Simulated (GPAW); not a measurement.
Crystal: Os.

```
Os
1.0
     2.73410    0.00000    0.00000
    -1.36705    2.36780    0.00000
     0.00000    0.00000    4.31970
Os
2
Direct
  0.66667 0.33333 0.75000
  0.33333 0.66667 0.25000
```

```yaml
Program: GPAW 26.7.0
Task: relaxation of cell and atoms
Functional: RPBE
Dispersion: D3(BJ)
Potentials_or_basis: the program's PAW data sets (release 1.2.1) made for this functional
Cutoff: 600 eV
Basis: pw
k_mesh: 8 × 8 × 5
Occupations: fermi-dirac, width 0.05 eV
Spin: no spin polarisation
```

At the start: pressure -35.0 GPa; volume 13.98 Å³/atom.

Where does the relaxation end?

Over 5 steps the energy falls by 126.2 meV/atom and the volume is 12.91 Å³/atom (-7.6 %); space group P6_3/mmc (No. 194, to 0.05 Å).

Step by step:
```tsv
step	energy change (eV)	largest force (eV/Å)	pressure (GPa)	volume (Å³)
1	0.0000	0.0000	-35.03	27.96
2	-0.2434	0.0000	-7.18	26.19
3	-0.2521	0.0001	0.82	25.78
4	-0.2523	0.0001	0.08	25.82
5	-0.2524	0.0002	-0.07	25.83
```

Final structure:
```yaml
crystal:
  lattice:
    - [2.65811, 0.00000, 0.00000]
    - [-1.32906, 2.30199, 0.00000]
    - [0.00000, 0.00000, 4.22064]
  atoms:
    - { symbol: Os, position: [0.66667, 0.33333, 0.75000] }
    - { symbol: Os, position: [0.33333, 0.66667, 0.25000] }
```

Caveat: the real-space grid changes only in steps as the cell moves; pairwise dispersion overbinds metals, which lowers pressure and volume.

Time and hardware: the RPBE+D3(BJ) cell relaxation behind this (2 atoms in its input) needed 55 s of wall time on one thread of Arm Neoverse V2. The host was shared, so the time is rough.
